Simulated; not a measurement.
# TlSe: the relaxed cell by functional

The starting cell is an entry of the Crystallography Open Database (1994):

```
CELL_PARAMETERS angstrom
-4.01000 4.01000 3.48550
4.01000 -4.01000 3.48550
4.01000 4.01000 -3.48550
ATOMIC_POSITIONS crystal
Tl 0.25000 0.25000 0.00000
Tl 0.75000 0.75000 0.00000
Tl 0.75000 0.25000 0.50000
Tl 0.25000 0.75000 0.50000
Se 0.67840 0.17840 0.85680
Se 0.17840 0.32160 0.50000
Se 0.32160 0.82160 0.14320
Se 0.82160 0.67840 0.50000
```

Atoms and cell were relaxed at zero pressure with plane-wave PAW DFT (one set of PAW datasets, made under PBE, for all functionals; 420 eV; 6×6×6 Γ-centred mesh, fermi-dirac occupations of width 0.020 eV; no spin polarisation, no spin-orbit coupling, no dispersion correction), keeping the symmetry (I4/mcm, No. 140).

Q: How do the functionals compare with each other and with the entry?

A: The relaxed conventional cells:

| functional | a (Å) | c (Å) | volume (Å³/atom) | formation energy (eV/atom) |
| --- | --- | --- | --- | --- |
| LDA | 7.814 | 6.873 | 26.23 | -0.230 |
| PBEsol | 7.951 | 6.967 | 27.53 | -0.247 |
| PBE | 8.251 | 7.157 | 30.45 | -0.273 |
| the entry | 8.020 | 6.971 | 28.02 | – |

LDA gives the smallest volume and PBE the largest, 16.1 % more, the usual order, since LDA overbinds and PBE's gradient terms loosen the lattice. Against the entry's volume: LDA -6.4 %, PBEsol -1.8 %, PBE +8.7 %; PBEsol comes nearest. The formation energies span 0.04 eV an atom, lowest under PBE.

Caveats: each relaxation keeps the start's symmetry, so a distorted cell may lie lower; computed cells are at 0 K with fixed nuclei, while the entry holds thermal expansion, often some tenths of a per cent in volume and more in soft crystals; no spin-orbit coupling, which moves formation energies of heavy elements; without dispersion the spacing of weakly bound layers is ill defined; formation energies are at zero smearing against the elements' usual phases under the same functional, gases as free molecules, uncorrected.

Time and hardware: 4 timed runs behind this (inputs of 8 atoms) needed 50 to 59 s of wall time each, on 2 threads of AMD EPYC 7R43 (Zen 3). Launch command: `dft run input.yaml --threads 2 --pin off --max-ram 5632MiB --backend cpu --events-out ev --progress --plain --runs-dir out`. The hosts were shared with other jobs. The program was a development build.
